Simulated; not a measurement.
# C, one cell by several methods

```yaml
crystal:
  lattice:
    - [1.23000, 0.71014, 11.15000]
    - [-1.23000, 0.71014, 11.15000]
    - [0.00000, -1.42028, 11.15000]
  atoms:
    - { symbol: C, position: [0.05000, 0.05000, 0.05000] }
    - { symbol: C, position: [0.95000, 0.95000, 0.95000] }
    - { symbol: C, position: [0.28300, 0.28300, 0.28300] }
    - { symbol: C, position: [0.71700, 0.71700, 0.71700] }
```

Atom numbers follow the list: C1, C2, C3, C4.

The cell is COD entry 1000065, as deposited and not checked against the literature; nothing was relaxed.

Methods: DFT, PBEsol, PAW with the program's default frozen-core files, scalar-relativistic; DFT, PBEsol, all-electron PAW with datasets made for the crystal, scalar-relativistic; DFT, PBEsol, all-electron LAPW, scalar-relativistic.

For PAW: a Γ-centred 15×15×15 k mesh, Fermi–Dirac smearing of 0.08 eV, cutoff 420 eV, no spin polarisation; the PAW files were made with PBE, and the program remakes their frozen cores for this functional. The crystal-made all-electron datasets (AE datasets) take a cutoff of 600 eV at this cell. LAPW targets a basis error of 1 meV/atom. The runs share mesh, smearing and spin set-up. Plane-wave (PAW) pressures include the program's estimate of the Pulay term.

Stress and pressure are positive in compression.

Levels count from the Fermi level.

```csv
quantity,PAW,AE datasets,LAPW
pressure (GPa),-0.13,-0.16,-0.16
stress xx (GPa),?,-0.42,-0.42
stress zz (GPa),0.35,0.36,0.36
"force on C1, z (eV/Å)",0.197,0.198,0.198
"force on C3, z (eV/Å)",0.157,0.157,0.157
highest filled level at H0 (eV),-0.006,-0.006,-0.006
lowest empty level at H0 (eV),0.010,0.010,0.010
highest filled level at F (eV),-2.205,-2.204,-2.204
lowest empty level at F (eV),1.521,1.517,1.517
highest filled level at Γ (eV),-2.979,-2.987,-2.986
lowest empty level at Γ (eV),3.198,3.197,3.198
```

Q: What belongs in the row "stress xx (GPa)", column "PAW"?

A: -0.38.

Timing: 3 timed runs behind this (inputs of 4 atoms) took 82 s to 4.5 min of wall time each, on one thread of Arm Neoverse V1. Launch command: `dft run input.yaml --threads 1 --pin off --max-ram 6144MiB --backend cpu --events-out ev --progress --plain --runs-dir out`. The hosts were shared, and the program was a development build.
